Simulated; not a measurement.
# ZnS (Wurtzite-2H) (P6_3mc): notebook

The runs below take ZnS (Wurtzite-2H) through relaxation of cell and atoms, single point, with RPBE+D3(BJ), exchange-only PBE, PBE.

Everything below comes from runs of the program. Logs are shortened: lines on timing, memory, paths and dates and some standing lists are left out, and cuts for length are marked.

**Measured values to compare with.**

A printed reference work, monograph reports, for a bulk crystal of ZnS at 4 K: band gap 3.911 eV (direct).

How close the calculation comes is told below.

**1. The structure**

Symmetry: P6_3mc, No. 186, hexagonal system. The conventional cell has a = 3.811 Å, b = 3.811 Å, c = 6.234 Å, α = 90.00°, β = 90.00°, γ = 120.00°. Zn (site symmetry 3m) has 4 S at 2.31 to 2.40 Å as nearest neighbours. S (site symmetry 3m) is surrounded by 4 Zn at 2.31 to 2.40 Å.

**2. Relaxation of cell and atoms, RPBE+D3(BJ)**

Contents of input.yaml:

```yaml
crystal:
  lattice:
    - [3.811, 0.0, 0.0]
    - [-1.9055, 3.3004228138, 0.0]
    - [0.0, 0.0, 6.234]
  atoms:
    - { symbol: Zn, position: [0.6666666667, 0.3333333333, 0.5] }
    - { symbol: Zn, position: [0.3333333333, 0.6666666667, 0.0] }
    - { symbol: S, position: [0.6666666667, 0.3333333333, 0.885] }
    - { symbol: S, position: [0.3333333333, 0.6666666667, 0.385] }
hamiltonian:
  xc: rpbe
  pseudopotentials: { kind: paw }
  dispersion: d3bj
kpoints:
  mp_grid: { grid: [8, 8, 5] }
scf:
  occupations: { method: fermi_dirac, width: 0.05 }
output:
  forces: true
  stress: true
relax:
  f_tol: 0.01
  max_steps: 40
  cell: { stress_tol: 0.05 }
```

Potentials or basis: built-in PAW.

Run with:

```console
$ dft run input.yaml --threads 2 --pin off --max-ram 5120MiB --backend cpu --events-out ev --progress --plain --runs-dir out
```

What it wrote:

```text
Warning: RAYON_NUM_THREADS=2 ignored (pool sized by the plan → 2); use --threads N
Engine: dft, aarch64-unknown-linux-gnu
Pseudopotentials: kind: paw
Pseudopotential: Zn, paw, valence charge 12, recommended cutoff 420 eV (normal), Zn.paw
Pseudopotential: S, paw, valence charge 6, recommended cutoff 420 eV (normal), S.paw
Functional definition: RPBE
  parameter kappa = 0.804
  parameter beta = 0.06672455060314922
  exchange = rpbe_x(kappa = kappa, mu = beta*pi^2/3)
  correlation = pbe_c(beta = beta)
Crystal: 4 atoms, lattice volume = 78.411 Å³
Basis set: ecut = 420 eV, 1521 PW (Γ), exchange–correlation on 54×54×90 points (8 copies of the dense FFT grid, shifted against one another)
Bands: 22, of which v1, the nominal top of the filled ones, is band 18 counted from 1 (17 counted from 0)
Symmetry: 12 space group operations
Space group: P63mc (ITA 186), of the structure as read, at distance tolerance 4.3e-5 Å
k-points: 30 of 320 (time reversal used)
Non-local potential: Zn, projectors of the file, l = 0: 2, l = 1: 2, l = 2: 3, l = 3: 1
Non-local potential: S, projectors of the file, l = 0: 2, l = 1: 2, l = 2: 2
PAW form: soft (Blöchl's): semilocal exchange-correlation on the pseudo side does not see the compensation charge
PAW frozen core: Zn, regenerated for the run's functional, and the local potential with it (the file was generated under x = pbe(κ = 0.804, μ = 0.2195149727645171), c = pbe(β = 0.06672455060314922))
PAW frozen core: S, regenerated for the run's functional, and the local potential with it (the file was generated under x = pbe(κ = 0.804, μ = 0.2195149727645171), c = pbe(β = 0.06672455060314922))
PAW one-centre angular grid: Zn, 590 points (default); XC on 64 Gauss nodes
PAW one-centre angular grid: S, 110 points (default); XC on 64 Gauss nodes
Initial density: superposition of atomic densities (neutral atoms: chi_scale 0, normalization atom), corrected by the library's trained network
Initial wavefunctions: pseudopotential atomic-orbital guess
Functional: x = rpbe, c = pbe(β = 0.06672455060314922)
SCF iter   1: F=—  HF=-8467.648046 eV  |F-HF|=—  |Δ(HF+E_count)|=         —  Δρ=3.85e-3  dr2=6.29e-3  ethr=1.77e-3  ⟨swp⟩=5.7  Hψ=3118  notcnv=0
preconditioner: auto → Resta (q_TF=auto, 2.396 Å⁻¹)  ε∞=6.5  [insulator: Δε(μ)=2.425 eV  Ē_g=10.769 eV  σ=0.050 eV  W_gap=1.00  n_scr=22 (ndim 8)  ℏωp=25.2 eV  f_vac=0.040  D(μ)=0.00/eV (n_scr^D=0)  ε∞_Penn≈6.5]
SCF iter   2: F=—  HF=-8467.647116 eV  |F-HF|=—  |Δ(HF+E_count)|=   9.30e-4  Δρ=1.31e-3  dr2=1.30e-3  ethr=1.75e-5  ⟨swp⟩=2.0  Hψ=1461  notcnv=0
SCF iter   3: F=—  HF=-8467.647034 eV  |F-HF|=—  |Δ(HF+E_count)|=   8.19e-5  Δρ=9.75e-4  dr2=5.85e-4  ethr=3.62e-6  ⟨swp⟩=2.1  Hψ=1030  notcnv=0
SCF iter   4: F=—  HF=-8467.647243 eV  |F-HF|=—  |Δ(HF+E_count)|=   2.09e-4  Δρ=4.39e-4  dr2=1.61e-4  ethr=1.63e-6  ⟨swp⟩=1.0  Hψ=660  notcnv=0
SCF iter   5: F=—  HF=-8467.647334 eV  |F-HF|=—  |Δ(HF+E_count)|=   9.16e-5  Δρ=1.00e-4  dr2=1.12e-5  ethr=4.47e-7  ⟨swp⟩=2.0  Hψ=929  notcnv=0
SCF iter   6: F=—  HF=-8467.647279 eV  |F-HF|=—  |Δ(HF+E_count)|=   5.51e-5  Δρ=1.70e-5  dr2=4.04e-7  ethr=3.11e-8  ⟨swp⟩=2.0  Hψ=1200  notcnv=0
SCF iter   7: F=-8467.647281 eV  HF=-8467.647281 eV  |F-HF|=7.00e-8  |Δ(HF+E_count)|=   1.91e-6  Δρ=4.36e-6  dr2=2.01e-8  ethr=2.78e-10  ⟨swp⟩=5.0  Hψ=2543  notcnv=0
SCF 1 converged in 7 iterations: F = -8467.647281 eV  dr2 = 2.01e-8
relax step   1: F+E_penalty+E_count = -8467.64728140 eV  Δ(F+E_penalty+E_count) = +0.000e0 eV  max|allowed force component| = 3.333e-1 eV/Å  Δτ_max = 0.0000 Å  P = -5.438 GPa  Ω = 78.411 Å³  (7 SCF iters, dr2 threshold 1.00e-7 eV, accepted)
Crystal: 4 atoms, lattice volume = 74.971 Å³
Basis set: ecut = 420 eV, 1473 PW (Γ), exchange–correlation on 54×54×90 points (8 copies of the dense FFT grid, shifted against one another)
Initial density: handed on by an earlier stage of this run
Initial wavefunctions: those handed on with the density
iter 1 solved again at ethr=8.31e-6 eV; its pass at ethr=3.10e-3 eV (dr2=2.99e-3 eV) is discarded
SCF iter   1: F=—  HF=-8467.751729 eV  |F-HF|=—  |Δ(HF+E_count)|=         —  Δρ=2.22e-3  dr2=3.08e-3  ethr=8.31e-6  ⟨swp⟩=1.8  Hψ=4115  notcnv=0
preconditioner: auto → Resta (q_TF=auto, 2.414 Å⁻¹)  ε∞=6.5  [insulator: Δε(μ)=2.623 eV  Ē_g=10.936 eV  σ=0.050 eV  W_gap=1.00  n_scr=22 (ndim 8)  ℏωp=25.7 eV  f_vac=0.034  D(μ)=0.00/eV (n_scr^D=0)  ε∞_Penn≈6.5]
SCF iter   2: F=—  HF=-8467.751377 eV  |F-HF|=—  |Δ(HF+E_count)|=   3.52e-4  Δρ=1.09e-3  dr2=9.88e-4  ethr=8.31e-6  ⟨swp⟩=2.0  Hψ=1140  notcnv=0
SCF iter   3: F=—  HF=-8467.751596 eV  |F-HF|=—  |Δ(HF+E_count)|=   2.19e-4  Δρ=9.00e-4  dr2=3.32e-4  ethr=2.74e-6  ⟨swp⟩=2.0  Hψ=1131  notcnv=0
[... 29 lines left out ...]
relax step   4: F+E_penalty+E_count = -8467.78178895 eV  Δ(F+E_penalty+E_count) = -2.480e-3 eV  max|allowed force component| = 1.504e-2 eV/Å  Δτ_max = 0.0107 Å  P = -0.021 GPa  Ω = 72.529 Å³  energy of the carried Pulay correction = +3.205e-3 eV  (5 SCF iters, dr2 threshold 4.00e-7 eV, accepted)
Crystal: 4 atoms, lattice volume = 72.518 Å³
iter 1 solved again at ethr=4.88e-8 eV; its pass at ethr=3.10e-3 eV (dr2=1.76e-5 eV) is discarded
SCF iter   1: F=—  HF=-8467.781934 eV  |F-HF|=—  |Δ(HF+E_count)|=         —  Δρ=2.64e-4  dr2=2.04e-5  ethr=4.88e-8  ⟨swp⟩=3.0  Hψ=3612  notcnv=0
preconditioner: auto → Resta (q_TF=auto, 2.428 Å⁻¹)  ε∞=6.6  [insulator: Δε(μ)=2.743 eV  Ē_g=11.097 eV  σ=0.050 eV  W_gap=1.00  n_scr=22 (ndim 8)  ℏωp=26.2 eV  f_vac=0.033  D(μ)=0.00/eV (n_scr^D=0)  ε∞_Penn≈6.6]
SCF iter   2: F=—  HF=-8467.781884 eV  |F-HF|=—  |Δ(HF+E_count)|=   4.99e-5  Δρ=1.39e-4  dr2=6.25e-6  ethr=4.88e-8  ⟨swp⟩=1.3  Hψ=780  notcnv=0
SCF iter   3: F=—  HF=-8467.781885 eV  |F-HF|=—  |Δ(HF+E_count)|=   1.06e-6  Δρ=2.19e-5  dr2=3.27e-7  ethr=1.74e-8  ⟨swp⟩=2.8  Hψ=1284  notcnv=0
SCF iter   4: F=—  HF=-8467.781885 eV  |F-HF|=—  |Δ(HF+E_count)|=   8.60e-8  Δρ=2.15e-5  dr2=1.99e-7  ethr=9.07e-10  ⟨swp⟩=2.0  Hψ=1140  notcnv=0
SCF iter   5: F=—  HF=-8467.781885 eV  |F-HF|=—  |Δ(HF+E_count)|=   9.05e-8  Δρ=5.27e-6  dr2=1.55e-8  ethr=5.53e-10  ⟨swp⟩=2.0  Hψ=1042  notcnv=0
SCF iter   6: F=-8467.781885 eV  HF=-8467.781885 eV  |F-HF|=1.19e-9  |Δ(HF+E_count)|=   8.22e-9  Δρ=8.59e-7  dr2=4.81e-10  ethr=3.93e-11  ⟨swp⟩=4.1  Hψ=2415  notcnv=0
SCF 5 converged in 6 iterations: F = -8467.781885 eV  dr2 = 4.81e-10
relax step   5: F+E_penalty+E_count = -8467.78188499 eV  Δ(F+E_penalty+E_count) = -9.604e-5 eV  max|allowed force component| = 4.320e-4 eV/Å  Δτ_max = 0.0026 Å  P = +0.001 GPa  Ω = 72.518 Å³  energy of the carried Pulay correction = +3.211e-3 eV  (6 SCF iters, dr2 threshold 1.41e-8 eV, accepted)
Basis set: ecut = 420 eV, 1389 PW (Γ), exchange–correlation on 50×50×90 points (8 copies of the dense FFT grid, shifted against one another)
Initial wavefunctions: pseudopotential atomic-orbital guess (no wavefunctions were taken with the density)
iter 1 solved again at ethr=1.49e-7 eV; its pass at ethr=3.10e-3 eV (dr2=5.37e-5 eV) is discarded
SCF iter   1: F=—  HF=-8467.778677 eV  |F-HF|=—  |Δ(HF+E_count)|=         —  Δρ=1.43e-4  dr2=4.27e-6  ethr=1.49e-7  ⟨swp⟩=3.0  Hψ=5040  notcnv=0
preconditioner: auto → Resta (q_TF=auto, 2.428 Å⁻¹)  ε∞=6.6  [insulator: Δε(μ)=2.743 eV  Ē_g=11.097 eV  σ=0.050 eV  W_gap=1.00  n_scr=22 (ndim 8)  ℏωp=26.2 eV  f_vac=0.031  D(μ)=0.00/eV (n_scr^D=0)  ε∞_Penn≈6.6]
SCF iter   2: F=—  HF=-8467.778692 eV  |F-HF|=—  |Δ(HF+E_count)|=   1.58e-5  Δρ=2.23e-4  dr2=1.78e-5  ethr=1.19e-8  ⟨swp⟩=2.0  Hψ=1172  notcnv=0
SCF iter   3: F=—  HF=-8467.778690 eV  |F-HF|=—  |Δ(HF+E_count)|=   1.90e-6  Δρ=3.90e-5  dr2=4.24e-7  ethr=1.19e-8  ⟨swp⟩=2.0  Hψ=1140  notcnv=0
SCF iter   4: F=—  HF=-8467.778693 eV  |F-HF|=—  |Δ(HF+E_count)|=   2.58e-6  Δρ=7.79e-6  dr2=1.26e-8  ethr=1.18e-9  ⟨swp⟩=2.0  Hψ=1200  notcnv=0
SCF iter   5: F=—  HF=-8467.778693 eV  |F-HF|=—  |Δ(HF+E_count)|=   1.02e-7  Δρ=1.27e-6  dr2=3.81e-10  ethr=3.51e-11  ⟨swp⟩=2.0  Hψ=1201  notcnv=0
SCF iter   6: F=—  HF=-8467.778693 eV  |F-HF|=—  |Δ(HF+E_count)|=   2.11e-9  Δρ=2.85e-7  dr2=6.21e-11  ethr=1.00e-12  ⟨swp⟩=5.0  Hψ=2850  notcnv=0
SCF iter   7: F=-8467.778693 eV  HF=-8467.778693 eV  |F-HF|=2.18e-11  |Δ(HF+E_count)|=  2.62e-10  Δρ=8.32e-8  dr2=8.30e-12  ethr=1.00e-12  ⟨swp⟩=4.5  Hψ=2416  notcnv=0
SCF 6 converged in 7 iterations: F = -8467.778693 eV  dr2 = 8.30e-12
relax step   6: F+E_penalty+E_count = -8467.77869315 eV  Δ(F+E_penalty+E_count) = +3.192e-3 eV  max|allowed force component| = 4.812e-4 eV/Å  Δτ_max = 0.0000 Å  P = -0.005 GPa  Ω = 72.518 Å³  stress off target by 1.27e-2 GPa  SCF on the basis re-selected at this cell (its energy is not comparable with the rows above)  (7 SCF iters)
basis re-selected at this cell: Δ(F+E_penalty+E_count) = +3.192e-3 eV, ΔP = -0.006 GPa vs the last step (what re-selecting the basis moved, of the pressure what is left beyond the Pulay correction that the steps carried, after the strain that the cell walked since its last selection, with what the two solves' SCF thresholds leave and, on support functions, any second-order correction that the steps lacked; it is no measure of the basis error at this ecutwfc). The dense FFT grid was sized anew with the basis: this SCF ran on 25×25×45 points, the steps before it on 27×27×45, so part of this shift can come from that change (see relax.cell in the input reference). This SCF's stress stands 1.27e-2 GPa from its target on what of the cell is left free (relax.cell.stress_tol is 5.00e-2 GPa) and its largest allowed force component is 4.81e-4 eV/Å (relax.f_tol is 1.00e-2 eV/Å): within both
SCF converged after 7 iterations
Free energy (F): -8467.778693 eV
Harris-Foulkes:  -8467.778693 eV  (|F-HF|=2.18e-11)
Internal energy: -8467.778693 eV  (E = F + TS)
E sigma→0 (E₀):  -8467.778693 eV
Fermi energy:    8.463262 eV
--- Per-component energies (eV) ---
  E_band       = 45.544609
  E_kinetic    = 481.414065
  E_local      = -3976.899753  (includes V_loc(G=0)·N_el)
  E_nonlocal   = 1283.200389
  E_hartree    = 1669.501283
  E_xc         = -472.583531
  E_vxc        = -281.604618  (∫ρ·V_xc dr)
  E_paw        = -4872.045188  (= ΣΔE_a)
  E_vpaw       = -799.567401  (= ΣTr[D̂ρ^β])
  E_aug_tail   = -0.000741  (compensation charges beyond the density's cutoff)
  E_ewald      = -2575.236516
  E_disp       = -4.907575  (pairwise vdW)
  E_core_change = -0.221126  (= ΣΔE_core)
  E_smearing   = -0.000000  (= −TS)
  E_closure    = -0.000000  (closes the sum)
  Σ components = -8467.778693   (vs F -8467.778693, Δ=0.00e0)
--- Forces (eV/Å), atoms counted from 1 ---
  atom   1  Zn     0.00000000     0.00000000     0.00048112
  atom   2  Zn     0.00000000    -0.00000000     0.00048112
  atom   3  S      0.00000000     0.00000000    -0.00048124
  atom   4  S     -0.00000000    -0.00000000    -0.00048124
  max |Σ_I F_I| component: 2.34e-7 eV/Å
--- Stress (GPa, compression-positive) ---
       -0.001341       0.000000       0.000000
        0.000000      -0.001341       0.000000
        0.000000       0.000000      -0.012661
  P = ⅓ Tr σ = -0.0051 GPa (-0.051 kbar)
--- Relaxed structure (5 steps of the walk, 5 accepted, 1 SCFs on fresh bases) ---
  F+E_penalty+E_count = -8467.77869315 eV   max|allowed force component| = 4.812e-4 eV/Å   (the final SCF, on the basis selected at the relaxed cell)
  cell:  # Å, volume = 72.5180 Å³
    - [3.7122295704868815, 0.0, 5.716098938709745e-35]
    - [-1.8561147852434408, 3.214885112721435, 1.199281120504885e-34]
    - [9.350343947530304e-35, 2.8051031842590916e-34, 6.07638512299249]
  atoms:
    - { symbol: Zn, position: [0.6666666666666665, 0.33333333333333326, 0.5051100364924981] }
    - { symbol: Zn, position: [0.33333333333333326, 0.6666666666666665, 0.005110036492498173] }
    - { symbol: S, position: [0.6666666666666665, 0.33333333333333326, 0.8798899635075017] }
    - { symbol: S, position: [0.33333333333333326, 0.6666666666666665, 0.3798899635075018] }
```

It took 16 s on 2 threads of Arm Neoverse V1, shared host; peak memory 0.34 GiB.

What came out:

```yaml
Free_energy: -8467.7787 eV
Relaxed_volume: 18.13 Å³/atom
Relaxed_cell: a = 3.712 Å, b = 3.712 Å, c = 6.076 Å, α = 90.00°, β = 90.00°, γ = 120.00°
Space_group_after_relaxing_to_0.05_Å: P6_3mc (No. 186)
Energy_gained_by_relaxing: 32.9 meV/atom
Ionic_steps: 6
Pressure_after_relaxing: 0.0 GPa
Band_gap_on_the_k_mesh: 2.74 eV
```

Step by step:
| step | energy change (eV) | largest force (eV/Å) | volume (Å³) |
| --- | --- | --- | --- |
| 1 | 0.0000 | 0.3333 | 78.41 |
| 2 | -0.1042 | 0.2229 | 74.97 |
| 3 | -0.1320 | 0.0238 | 72.03 |
| 4 | -0.1345 | 0.0151 | 72.53 |
| 5 | -0.1346 | 0.0004 | 72.52 |
| 6 | -0.1314 | 0.0005 | 72.52 |

Final structure:
```
Zn S
1.0
     3.71223    0.00000    0.00000
    -1.85611    3.21489    0.00000
     0.00000    0.00000    6.07639
Zn S
2 2
Direct
  0.66667 0.33333 0.50511
  0.33333 0.66667 0.00511
  0.66667 0.33333 0.87989
  0.33333 0.66667 0.37989
```

Caveat: odd divisions of the mesh miss points on the zone boundary, where band edges often lie, so the gap on the mesh can be too wide; the plane-wave basis is chosen anew once the cell has moved, so the energies of steps on either side of that aren't comparable; the PAW data sets come from PBE, with cores solved anew for the run's functional, which leaves a small shift of forces and pressure. A hybrid or GW would open this gap; RPBE tends to underestimate it.

**3. Relaxation of cell and atoms, exchange-only PBE**

Edit input.yaml of step 2 so:

```diff
@@ -11,5 +11,4 @@
 hamiltonian:
-  xc: rpbe
+  xc: { exchange: pbe, correlation: none }
   pseudopotentials: { kind: paw }
-  dispersion: d3bj
 kpoints:
@@ -21,2 +20,6 @@
   stress: true
+  write_density: true
+  write_potential: true
+  elf: true
+  volumetric_format: npy
 relax:
```

Potentials or basis: built-in PAW.

Run with:

```console
$ dft run input.yaml --threads 2 --pin off --max-ram 5120MiB --backend cpu --events-out ev --progress --plain --runs-dir out
```

It took 26 s on 2 threads of Arm Neoverse V1, shared host; peak memory 0.37 GiB.

It converged, with:

```yaml
Free_energy: -8332.8307 eV
Relaxed_volume: 23.62 Å³/atom
Relaxed_cell: a = 4.051 Å, b = 4.051 Å, c = 6.649 Å, α = 90.00°, β = 90.00°, γ = 120.00°
Space_group_after_relaxing_to_0.05_Å: P6_3mc (No. 186)
Energy_gained_by_relaxing: 142.1 meV/atom
Ionic_steps: 8
Pressure_after_relaxing: 0.0 GPa
Band_gap_on_the_k_mesh: 1.39 eV, direct
```

Step by step:
| step | energy change (eV) | largest force (eV/Å) | volume (Å³) |
| --- | --- | --- | --- |
| 1 | 0.0000 | 0.3657 | 78.41 |
| 2 | -0.4466 | 0.2015 | 86.65 |
| 3 | -0.5549 | 0.0839 | 92.43 |
| 4 | -0.5633 | 0.0084 | 94.68 |
| 5 | -0.5635 | 0.0025 | 94.44 |
| 6 | -0.5683 | 0.0024 | 94.44 |
| 7 | -0.5683 | 0.0004 | 94.48 |
| 8 | -0.5683 | 0.0004 | 94.48 |

Final structure:
```
Zn S
1.0
     4.05081    0.00000    0.00000
    -2.02541    3.50811    0.00000
     0.00000    0.00000    6.64882
Zn S
2 2
Direct
  0.66667 0.33333 0.50514
  0.33333 0.66667 0.00514
  0.66667 0.33333 0.87986
  0.33333 0.66667 0.37986
```

Levels at points of the mesh, in eV from the valence-band top:
```
            k point  band 15  band 16  band 17  band 18  band 19  band 20  band 21  band 22
 (0.00, 0.00, 0.00)    -0.65    -0.06     0.00     0.00     1.39     2.74     6.35     6.35
(0.00, -0.50, 0.00)    -2.45    -1.64    -1.20    -0.65     3.66     3.69     5.26     6.61
```

Caveat: the volume moved by over 15 %; odd divisions of the mesh miss points on the zone boundary, where band edges often lie, so the gap on the mesh can be too wide; the plane-wave basis is chosen anew once the cell has moved, so the energies of steps on either side of that aren't comparable; the volume moved by +20 % from the deposited cell, more than functionals usually miss; the PAW data sets come from PBE, with cores solved anew for the run's functional, which leaves a small shift of forces and pressure.

**4. Single point, PBE**

Edit input.yaml of step 3 so:

```diff
@@ -11,3 +11,3 @@
 hamiltonian:
-  xc: { exchange: pbe, correlation: none }
+  xc: pbe
   pseudopotentials: { kind: paw }
@@ -17,2 +17,4 @@
   occupations: { method: fermi_dirac, width: 0.05 }
+basis:
+  ecutwfc: "250 eV"
 output:
@@ -20,2 +22,3 @@
   stress: true
+  eigenvalues: true
   write_density: true
@@ -24,5 +27 @@
   volumetric_format: npy
-relax:
-  f_tol: 0.01
-  max_steps: 40
-  cell: { stress_tol: 0.05 }
```

Run with:

```console
$ dft run input.yaml --threads 2 --pin off --max-ram 5120MiB --backend cpu --events-out ev --progress --plain --runs-dir out
```

Wall time 2.3 s (2 threads of Arm Neoverse V1, shared host); peak memory 0.32 GiB.

Results (log left out):

```
Free energy            : -8443.0646 eV
Pressure               : 3.2 GPa
Largest force          : 0.312 eV/Å
Band gap on the k mesh : 2.34 eV, direct
```

Forces in eV/Å, atoms in the order of the input:
```
Zn   0.000  0.000  0.312
Zn   0.000  0.000  0.312
S    0.000  0.000 -0.312
S    0.000  0.000 -0.312
```

Stress tensor (GPa, compression positive):
```
3.95 0.00 0.00
0.00 3.95 0.00
0.00 0.00 1.77
```

Levels at points of the mesh, in eV from the valence-band top:
```tsv
k point	band 16	band 17	band 18	band 19	band 20	band 21
(0.00, 0.00, 0.00)	-0.02	-0.02	0.00	2.34	3.09	6.40
(0.00, -0.50, 0.00)	-2.22	-1.55	-0.97	3.71	4.35	5.26
```

Caveat: odd divisions of the mesh miss points on the zone boundary, where band edges often lie, so the gap on the mesh can be too wide; the pressure holds a Pulay correction of +31.4 GPa for the finite cutoff; the cutoff lies under the one recommended for these potentials.

**5. The runs side by side**

```tsv
task	level	cell	cutoff (eV)	gap on the mesh (eV)	pressure (GPa)	relaxed volume (Å³/atom)
relaxation of cell and atoms	RPBE+D3(BJ)	relaxed	420	2.74	0.0	18.13
relaxation of cell and atoms	exchange-only PBE	relaxed	420	1.39	0.0	23.62
single point	PBE	as given	250	2.34	3.2	-
```

Alike in all rows: potentials or basis built-in PAW; no spin polarisation; k mesh 8 × 8 × 5; smearing fermi-dirac 0.05 eV.

Caveats: odd divisions of the mesh miss points on the zone boundary, where band edges often lie, so the gap on the mesh can be too wide; the plane-wave basis is chosen anew once the cell has moved, so the energies of steps on either side of that aren't comparable (some runs); the PAW data sets come from PBE, with cores solved anew for the run's functional, which leaves a small shift of forces and pressure (some runs); the volume moved by over 15 % (some runs); the volume moved by +20 % from the deposited cell, more than functionals usually miss (some runs); the pressure holds a Pulay correction of +31.4 GPa for the finite cutoff (some runs); the cutoff lies under the one recommended for these potentials (some runs).

Absolute energies hang on the potentials; compare differences alone.

**6. Against experiment**

Step 4. A measured gap of ZnS is 3.911 eV (direct; 4 K; a printed reference work, monograph); the calculated 2.34 eV misses it by -1.57 eV. The value is that of PBE, without temperature or zero-point motion. Semilocal functionals fall short of measured gaps as a rule.
